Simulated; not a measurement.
Compressing SiO$_{2}$: a fit and a missing row

SiO$_{2}$, P3_121, a = 4.921 Å, c = 5.416 Å. The program: r2SCAN, PAW, 500 eV, Γ-centred 6×6×4 mesh on 9 atoms, Gaussian smearing 0.02 eV; no spin polarisation. Shape and atoms are relaxed at each volume; pressure is positive in compression.

| V (Å³/atom) | P (GPa) |
| --- | --- |
| 11.106 | ? |
| 11.485 | 4.67 |
| 11.864 | 2.80 |
| 12.242 | 1.26 |
| 12.621 | 0.00 |
| 13.000 | -1.03 |
| 13.378 | -1.89 |
| 13.883 | -2.91 |

Take V0 = 12.621 Å³/atom, fit the third-order Birch–Murnaghan form to the other rows, and predict the missing pressure.

With the Eulerian strain f = ½[(V0/V)^(2/3) − 1] and y = P/[3f(1 + 2f)^(5/2)], the form is the line y = B0 + 1.5 B0 (B0′ − 4) f. Rows (f, y): 0.03245, 41.0; 0.02105, 40.0; 0.01027, 38.9; -0.00977, 36.9; -0.01904, 36.5; -0.03078, 36.9. Means f = 0.0006967, y = 38.367; Σ(Δf)² = 0.003004, ΣΔfΔy = 0.2203; the slope is their ratio. y = 38.32 + 73.34 f GPa, so B0 = 38.3 GPa and B0′ = 4 + 2 × (73.34)/(3 × 38.32) = 5.28. At V = 11.106, f = 0.04450, y = 41.58 and P = 6.87 GPa. The run gave 6.92 GPa, so the fit is 0.05 GPa too low, within twice the rms miss on the fitted rows (0.03 GPa).

Cost: 8 runs of about 20 core-minutes in all, on Arm Neoverse V1 (shared hosts).